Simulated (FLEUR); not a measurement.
SnSe:

```
Sn Se
1.0
     0.00000    3.01000    3.01000
     3.01000    0.00000    3.01000
     3.01000    3.01000    0.00000
Sn Se
1 1
Direct
  0.00000 0.00000 0.00000
  0.50000 0.50000 0.50000
```

Measurements of this composition are mostly on another form, of space group No. 62.

| Quantity | Value |
| --- | --- |
| Program | FLEUR MaX-R8.1 (later development tree) |
| Task | single point |
| Functional | PBE |
| Potentials or basis | all-electron |
| Basis | FLAPW |
| Kmax | 4.1 1/bohr |
| k mesh | 8 × 8 × 8 |
| Occupations | fermi-dirac, width 0.05 eV |
| Spin | no spin polarisation |
| Gmax | 12.7 1/bohr |
| Muffin-tin radii | Sn 2.63, Se 2.48 bohr |
| lmax | Sn 11, Se 10 |
| Local orbitals a species | Sn 5, Se 4 |
| Max iterations | 60 |
| Mixing factor | 0.05 |
| Mixer | Anderson |
| Mixer history | 15 |
| Density convergence | 1e-05 me/bohr^3 |

On this cell: largest force zero by symmetry; band gap on the k mesh 0.58 eV, direct.

The same run follows on a disturbed copy (atoms moved at random, drawn with an rms of 0.05 Å):

```
Sn Se
1.0
     0.00000    3.01000    3.01000
     3.01000    0.00000    3.01000
     3.01000    3.01000    0.00000
Sn Se
1 1
Cartesian
  0.0262 -0.0361 -0.0484
  3.0363 3.0100 3.0145
```

What changes?

The energy moves by +0.1 meV/atom; largest force 0.008 eV/Å; band gap on the k mesh 0.58 eV, direct.

Forces in eV/Å, atoms in the order of the input:
```
Sn   0.000  0.005  0.007
Se   0.000 -0.005 -0.007
```

Caveats: spin-orbit coupling is left out, which moves the levels of the heavy elements.

A k mesh can miss the band edges.

Timing: of two timed runs behind this (PBE single point; inputs of 2 atoms), the shorter took 70 s of wall time and the longer 27 min, on one thread of Arm Neoverse V1. Launch command: `inpgen -f crystal.txt -profile fastHighL; fleur_MPI`. The hosts were shared, so the times are rough.
